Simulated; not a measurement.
**Response of AgI to small distortions**

```yaml
crystal:
  lattice:
    - [0.00000, 3.23650, 3.23650]
    - [3.23650, 0.00000, 3.23650]
    - [3.23650, 3.23650, 0.00000]
  atoms:
    - { symbol: Ag, position: [0.00000, 0.00000, 0.00000] }
    - { symbol: I, position: [0.75000, 0.75000, 0.75000] }
```

Atom numbers follow the list: Ag1, I2.

The conventional cell has a = 6.473 Å, b = 6.473 Å, c = 6.473 Å, α = 90.00°, β = 90.00°, γ = 90.00°. Ag (atom 1) is surrounded by 4 I at 2.80 Å. I (atom 2) is surrounded by 4 Ag at 2.80 Å.

The cell is COD entry 9008829, as deposited and not checked against the literature; nothing was relaxed. It differs from other determinations.

No spin–orbit coupling, which matters for the heavy atoms here.

These are results of DFT, PBE, PAW with the program's default frozen-core files, scalar-relativistic, not measurements.

Settings: a Γ-centred 7×7×7 k mesh, Fermi–Dirac smearing of 0.01 eV, cutoff 420 eV, no spin polarisation.

The unchanged cell is at 2.23 GPa, so energy changes include a term −P ΔV where the volume moves.

x, y and z are the Cartesian axes of the cell as listed; fractional coordinates follow a strain, and an engineering shear is twice the off-diagonal strain component.

Vzz stands for the principal value of largest size of the field-gradient tensor, whatever its axis.

No spin–orbit coupling: at heavy atoms the gradients can be off by tens of per cent for that reason.

Task: One change gave: energy change -15.2 meV/atom; stress change (xx, yy, zz, yz, xz, xy) -2.53, -2.53, -2.27, 0.00, 0.00, 0.00 GPa, compression positive; Vzz in 10²¹ V/m²: Ag1 0 → 0.64 (η = 0.00), I2 0 → -2.41 (η = 0.00); gap on the k mesh 1.34 → 1.31 eV. Which change was it?
A. atom 1 (Ag) moved by (0.1414, 0.1414, 0.0000) Å
B. x and y strained by +4 %, z held
C. z strained by +1.5 % at fixed volume

Result: B. For z strained by +1.5 % at fixed volume: energy change +0.2 meV/atom; stress change (xx, yy, zz, yz, xz, xy) 0.03, 0.03, -0.08, 0.00, 0.00, 0.00 GPa, compression positive; Vzz in 10²¹ V/m²: Ag1 0 → -0.40 (η = 0.00), I2 0 → 1.48 (η = 0.00); gap on the k mesh 1.34 → 1.33 eV. For atom 1 (Ag) moved by (0.1414, 0.1414, 0.0000) Å: energy change +26.9 meV/atom; stress change (xx, yy, zz, yz, xz, xy) 0.45, 0.45, 0.75, -1.73, -1.73, 0.65 GPa, compression positive; change of the force on Ag1 (-0.399, -0.399, 0.232) eV/Å; Vzz in 10²¹ V/m²: Ag1 0 → -4.25 (η = 0.89), I2 0 → -8.07 (η = 0.85); gap on the k mesh 1.34 → 1.32 eV.

Task: What force constant does this one finite step give for Ag1 along its displacement (all its periodic images move with it)?

Result: k = −ΔF·u/|u|² = 2.82 eV/Å², so the force pulls the atom back.

Timing: 4 timed runs behind this (inputs of 2 atoms) needed 2.7 to 30 s of wall time each, on one thread of AMD EPYC 9R45 (Zen 5) or Intel Xeon Platinum 8259CL (Skylake/Cascade Lake). Launch command: `dft run input.yaml --threads 1 --pin off --max-ram 2048MiB --backend cpu --events-out ev --progress --plain --runs-dir out`. The hosts were shared, so the times are rough. The program was a development build.
